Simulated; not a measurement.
# CuCl2: equation of state with LDA

CuCl2:

```xyz
3
Lattice="4.5206 0.0000 0.0000 0.0000 4.5206 0.0000 0.0000 0.0000 4.3177" Properties=species:S:1:pos:R:3 pbc="T T T"
Cu    0.0000    0.0000    0.0000
Cl    0.0000    2.2603    0.0000
Cl    2.2603    0.0000    0.0000
```

Measurements of this composition are mostly on another form, of space group No. 12.

* Program: an electronic-structure code
* Task: equation of state
* Functional: LDA
* Potentials or basis: all-electron LAPW, scalar-relativistic
* Basis error allowed: 0.002 eV/atom
* k mesh: 6 × 6 × 6
* Occupations: fermi-dirac, width 0.05 eV
* Spin: no spin polarisation

```
Equilibrium volume                        : 26.90 Å³/atom (rough: see the caveat)
Bulk modulus at fixed shape and positions : 47 GPa (rough)
```

Energy against volume, from the lowest point:
| volume (Å³/atom) | energy (meV/atom) |
| --- | --- |
| 27.648 | 0.00 |
| 28.236 | 5.90 |
| 28.824 | 14.57 |
| 29.413 | 25.67 |
| 30.001 | 38.87 |
| 30.589 | 53.91 |
| 31.177 | 70.57 |

All runs of the series together: 72 s on 2 threads of Arm Neoverse V2 (shared host).

Caveat: the minimum lies near or beyond the end of the volumes run; the cell was scaled at fixed shape and fractional positions, which overstates the stiffness of a crystal with free parameters, most of all of layers and chains; the run has no spin polarisation.
